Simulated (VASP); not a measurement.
TbO2:

```
Tb O
1.0
     0.00000    2.61000    2.61000
     2.61000    0.00000    2.61000
     2.61000    2.61000    0.00000
Tb O
1 2
Direct
  0.00000 0.00000 0.00000
  0.75000 0.75000 0.75000
  0.25000 0.25000 0.25000
```

Base run:

- Program: VASP 6.6.1
- Functional: RPBE
- Potentials or basis: VASP PAW PBE potentials, release 64 (Tb, O)
- Cutoff: 520 eV
- k mesh: 7 × 7 × 7
- Occupations: fermi-dirac, width 0.05 eV
- Spin: collinear spin, ferromagnetic start
- Starting moments: [6.0, 0.0, 0.0] μB

Its results: band gap on the k mesh 0.34 eV, indirect (least direct gap 0.39 eV); pressure 17.8 GPa; net moment 6.99 μB per cell; site moments Tb +6.16; O +0.30 μB.

**Question.** After a change of settings the same cell gave: band gap on the k mesh 0.27 eV, indirect (least direct gap 0.32 eV); pressure 13.5 GPa; net moment 6.99 μB per cell; site moments Tb +6.15; O +0.30 μB. Which change was it?
A. functional from RPBE to BLYP
B. functional from RPBE to PW91
C. functional from RPBE to TPSS
D. functional from RPBE to r2SCAN

**Answer.** B.

PW91 binds more tightly than RPBE, so the same cell stands under less pressure.

Caveats: the magnetic or orbital state may not be the lowest; the PAW data sets were made with another functional, which shifts forces and pressure a little; spin-orbit coupling is left out, which moves the levels of the heavy elements; the mesh misses the band edges, which the band path finds closer together; without U or exact exchange the f levels are misplaced, which can shift volumes.

Runs at the PBE level aren't shown here.

Cost: 9 timed runs behind this (inputs of 3 atoms) needed 2.9 to 12 min of wall time each (median 4.2 min), on one MPI rank of Intel Xeon 6975P-C (Granite Rapids). Of these: RPBE band structure, 2.9 min; PW91 band structure, 4.2 min; BLYP band structure, 5 min; SCAN band structure, 11 min; r2SCAN band structure, 11 min; TPSS band structure, 12 min. Launch command: `mpirun -np 1 vasp_std > vasp.out`. This isn't a like-for-like benchmark. The hosts were shared, so the times are rough.
